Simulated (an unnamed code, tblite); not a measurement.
## A script for KIO3 (GFN2-xTB)

These are simulated results from tblite 0.8.0, not measurements. The cell began as a measured structure and was relaxed with r2SCAN in plane waves (unnamed code). All runs are without spin polarisation.

The symmetry is R3m (No. 160, trigonal); a = 6.239 Å, c = 7.950 Å in the conventional setting, 17.87 Å³ an atom. K is surrounded by 9 O at 2.94–3.17 Å; I is surrounded by 3 O at 1.82 Å; O is surrounded by 1 I at 1.82 Å and 3 K at 2.94–3.17 Å.

tblite solves periodic systems at the zone centre alone, so the script builds a cluster of 2×2×1 conventional cells (60 atoms), which folds in a coarse mesh of k points.

run.py reads:

```python
import json
from ase import Atoms
from ase.build import make_supercell
from ase.units import Bohr, GPa, Hartree
from tblite.interface import Calculator

atoms = Atoms(['K', 'I', 'O', 'O', 'O'],
              cell=[[3.11965595, 1.8011342, 2.65007022], [-3.11965595, 1.8011342, 2.65007022], [0.0, -3.6022684, 2.65007022]],
              scaled_positions=[[0.002359739, 0.002359739, 0.002359739], [0.506629994, 0.506629994, 0.506629994], [0.547028825, 0.101852618, 0.547028825], [0.547028825, 0.547028825, 0.101852618], [0.101852618, 0.547028825, 0.547028825]],
              pbc=True)
cluster = make_supercell(atoms, [[2, -2, 0], [0, 2, -2], [1, 1, 1]])
calc = Calculator('GFN2-xTB', cluster.numbers, cluster.positions / Bohr, lattice=cluster.cell[:] / Bohr, periodic=cluster.pbc)
calc.set('temperature', 0.02 / Hartree)
calc.set('max-iter', 150)
res = calc.singlepoint()
levels = res.get('orbital-energies') * Hartree
nv = round(res.get('orbital-occupations').sum() / 2)
cells = len(cluster) // len(atoms)
out = {'energy_per_cell': res.get('energy') * Hartree / cells, 'homo': levels[nv - 1], 'lumo': levels[nv],
       'stress': (-res.get('virial') * Hartree / cluster.get_volume() / GPa).tolist(), 'charges': res.get('charges')[:len(atoms)].tolist(), 'electrons': 2 * nv / cells}
json.dump(out, open('results.json', 'w'))
for key, value in out.items():
    print(key, value)
```

Command: `python run.py`.

The log:

```
------------------------------------------------------------
  cycle        total energy    energy error   density error
------------------------------------------------------------
      1     -185.0260197182  -1.8538249E+02   7.8180536E-01
      2     -192.9943392516  -7.9683195E+00   4.3684995E-01
      3     -194.2952110536  -1.3008718E+00   1.7284585E-01
      4     -194.2670115488   2.8199505E-02   2.8822815E-01
      5     -191.8380816183   2.4289299E+00   6.7698526E-01
      6     -188.5739160678   3.2641656E+00   1.2596636E+00
      7     -192.3876827895  -3.8137667E+00   7.0642079E-01
      8     -194.4507580598  -2.0630753E+00   5.0703620E-02
      9     -194.2954104365   1.5534762E-01   2.3774752E-01
     10     -194.3497714265  -5.4360990E-02   2.3907147E-01
     11     -194.5154087918  -1.6563737E-01   1.4809482E-02
     12     -194.5166587315  -1.2499397E-03   3.2001090E-02
     13     -194.5164056606   2.5307087E-04   1.0581705E-02
     14     -194.5182133770  -1.8077164E-03   6.9946666E-03
     15     -194.5179030451   3.1033194E-04   1.0964825E-02
     16     -194.5181026955  -1.9965038E-04   5.8705983E-03
     17     -194.5181742894  -7.1593979E-05   3.3790041E-03
     18     -194.5182105251  -3.6235678E-05   2.3011232E-03
     19     -194.5182277706  -1.7245439E-05   1.6198380E-03
     20     -194.5182363163  -8.5457268E-06   1.1384735E-03
     21     -194.5182340632   2.2530800E-06   1.2825253E-03
     22     -194.5182435012  -9.4379572E-06   3.2949290E-04
     23     -194.5182440956  -5.9441871E-07   1.3662469E-04
     24     -194.5182440892   6.4098913E-09   1.3801908E-04
     25     -194.5182439826   1.0658039E-07   1.6234565E-04
     26     -194.5182440686  -8.5969447E-08   1.4284386E-04
     27     -194.5182441940  -1.2545456E-07   7.2526427E-05
     28     -194.5182442117  -1.7649739E-08   6.1328343E-05
     29     -194.5182442131  -1.4414923E-09   6.0130858E-05
     30     -194.5182442280  -1.4850912E-08   3.8143922E-05
     31     -194.5182442324  -4.4873900E-09   2.0989140E-05
     32     -194.5182442339  -1.4161401E-09   1.8449989E-05
------------------------------------------------------------

energy_per_cell -441.09258605247146
homo -14.071427852717974
lumo -10.898111244670783
stress [[-4.193393716522394, -0.0014739170116242987, 1.728041218457806e-05], [-0.0014739170116241716, -4.19509921324683, 2.4202687508431448e-05], [1.728041218468695e-05, 2.4202687508073878e-05, -8.65360371624315]]
charges [0.634110069843984, 0.24751135787508338, -0.29386270880374, -0.2938689467759352, -0.2938638026141118]
electrons 26.0
```

The cycle table is in hartree for the whole cluster, and the lines after it are in eV (the energy for one cell). The printed stress is in GPa and positive in compression, and the pressure is its mean diagonal.

GFN2-xTB gives a gap of 3.17 eV. On the same cell, plane-wave PBE (unnamed code, 6×6×6 k points and the special points) gives a gap of 2.60 eV and r2SCAN a gap of 2.93 eV; on shared hosts these took about 8 and 21 core-seconds on the 5-atom cell. Spin-orbit coupling, left out in all these runs, can cut or reorder the gap by tenths of an eV, up to about 1 eV with Pb or Bi. xTB was fitted to molecules, so gaps, charges and pressures of solids can be far off, and the gap also depends on the size of the cluster.

The same script was run on cells scaled at fixed shape and fractional coordinates:

| volume (Å³/atom) | energy (meV/atom) | pressure (GPa, positive in compression) | gap (eV) |
| --- | --- | --- | --- |
| 15.72 | -0.6 | 7.50 | 3.51 |
| 16.80 | -22.2 | -0.48 | 3.32 |
| 17.87 | 0.0 | -5.68 | 3.17 |
| 18.94 | 49.2 | -8.77 | 3.05 |
| 20.01 | 115.1 | -10.82 | 2.96 |

A Birch-Murnaghan fit puts the minimum at 16.71 Å³/atom, 6.5 % below the given cell, with a bulk modulus of 104 GPa at fixed shape.

xTB was fitted mostly to molecules, and a small cluster samples few k points, so gaps, pressures and kinks along a curve can be far from a solid's.

Spin-orbit coupling is left out, which matters wherever the heavy atoms make up the band edges.
